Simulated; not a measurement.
## What DFT gives for LiCN

```
Li C N
1.0
     6.47457    0.00000    0.00000
     0.00000    8.66916    0.00000
     0.00000    0.00000    3.70401
Li C N
4 4 4
Direct
  0.47100 0.37400 0.25000
  0.52900 0.62600 0.75000
  0.97100 0.12600 0.75000
  0.02900 0.87400 0.25000
  0.26100 0.19000 0.25000
  0.73900 0.81000 0.75000
  0.76100 0.31000 0.75000
  0.23900 0.69000 0.25000
  0.14200 0.09400 0.25000
  0.85800 0.90600 0.75000
  0.64200 0.40600 0.75000
  0.35800 0.59400 0.25000
```

Single point with r2SCAN, no spin polarisation. Cutoff 500 eV, PAW datasets, 4×3×7 Γ-centred k mesh, methfessel-paxton filling (width 0.0198 eV).

(1) Metal or insulator? Give the gap.

(2) Is it stable against the elements?

(3) Which atom feels the largest force, and which way?

(4) What is the character of the valence top and the conduction bottom?

(5) Is the cell too large or too small?

Origin: a database entry at a rescaled volume. Caveats: forces this large suggest misplaced atoms in the database entry; atoms or cell far from equilibrium.

Answers

(1) The gap is 6.26 eV, direct at the points sampled.

(2) -0.31 eV an atom against the elements' usual phases (free molecules for gases, crystals otherwise, with no correction for O₂ or N₂), so it is bound against them; other compounds may still compete. Relaxing would lower it.

(3) The largest is on N10 (and as large on other atoms): 4.01 eV/Å, components (2.71, 2.95, 0.00). It makes 180° with the line to a nearest neighbour, C6 at 1.13 Å, pointing away from it.

(4) Within 0.7 eV of the edges, the states project mainly on C p (42 %), C s (27 %) and N p (20 %) below the gap and on C p (52 %) and N p (28 %) above it.

(5) The pressure is 4.8 GPa (compression positive), so with the atoms held at these fractions the cell would first expand; the forces are large, so a full relaxation may end otherwise. The principal stresses -0.4, 6.7, 7.9 GPa differ, so its shape would change too.

The run behind this (12 atoms in its input) took 2.5 min of wall time on one thread (processor not recorded). The program was a development build.
